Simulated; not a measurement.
## Where the states of InTe lie

```
CELL_PARAMETERS angstrom
3.61000 0.00000 0.00000
0.00000 3.61000 0.00000
0.00000 0.00000 3.61000
ATOMIC_POSITIONS crystal
In 0.00000 0.00000 0.00000
Te 0.50000 0.50000 0.50000
```

The conventional cell has a = 3.610 Å, b = 3.610 Å, c = 3.610 Å, α = 90.00°, β = 90.00°, γ = 90.00°. In (atom 1) has 8 Te at 3.13 Å as nearest neighbours. Te (atom 2) has 8 In at 3.13 Å as nearest neighbours.

The cell comes from COD entry 1537671, which wasn't checked; take it as a given geometry.

No spin–orbit coupling, which matters for the heavy atoms here.

Method: DFT, LDA, all-electron LAPW, scalar-relativistic.

The runs use a Γ-centred 10×10×10 k mesh, Fermi–Dirac smearing of 0.05 eV, basis error target 1 meV/atom, no spin polarisation.

States per eV and cell, averaged over 0.4 eV, from -5.8 to -1.2 eV, with energies (bin centres) from the Fermi level; empty bins are left out. 

```tsv
E (eV)	total
-5.7	0.68
-5.3	0.60
-4.9	0.56
-4.5	0.72
-4.1	1.02
-3.7	0.93
-3.3	0.85
-2.9	1.00
-2.5	1.08
-2.1	1.10
-1.7	1.21
-1.3	1.22
```

Run time: the run behind this (2 atoms in its input) took 25 s of wall time on one thread of Arm Neoverse V2, with a peak memory of 0.36 GiB. Command: `dft run input.yaml --threads 1 --pin off --max-ram 3072MiB --backend cpu --events-out ev --progress --plain --runs-dir out`. The host was shared, and the program was a development build.
